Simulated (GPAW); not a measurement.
The system is Fe.

```xyz
1
Lattice="-1.4430 1.4430 1.4430 1.4430 -1.4430 1.4430 1.4430 1.4430 -1.4430" Properties=species:S:1:pos:R:3 pbc="T T T"
Fe    0.0000    0.0000    0.0000
```

* Program: GPAW 26.7.0
* Task: relaxation of cell and atoms
* Functional: PBEsol
* Potentials or basis: PAW data sets generated in the run's folder for this functional
* Cutoff: 600 eV
* Basis: pw
* k mesh: 13 × 13 × 13
* Occupations: fermi-dirac, width 0.05 eV
* Spin: collinear spin, ferromagnetic start
* Starting moments: [3.0] μB

At the start: pressure -16.0 GPa; volume 12.02 Å³/atom.

**Question.** How do energy, volume and symmetry change on relaxing?

**Answer.** Over 4 steps the energy falls by 60.5 meV/atom and the volume is 10.95 Å³/atom (-8.9 %); space group Im-3m (No. 229, to 0.05 Å); moment 2.07 μB per cell.

Step by step:
```tsv
step	energy change (eV)	largest force (eV/Å)	pressure (GPa)	volume (Å³)
1	0.0000	0.0000	-15.96	12.02
2	-0.0475	0.0000	-8.69	11.42
3	-0.0592	0.0000	2.83	10.81
4	-0.0605	0.0000	-0.15	10.95
```

Final structure:
```yaml
crystal:
  lattice:
    - [-1.39879, 1.39879, 1.39879]
    - [1.39879, -1.39879, 1.39879]
    - [1.39879, 1.39879, -1.39879]
  atoms:
    - { symbol: Fe, position: [0.00000, 0.00000, 0.00000] }
```

Caveat: each step starts from the last one's moments, so a moment once lost doesn't come back; the real-space grid changes only in steps as the cell moves.

Timing: the PBEsol cell relaxation behind this needed 78 s (wall time) on one thread of Arm Neoverse V1. The host was shared with other jobs.
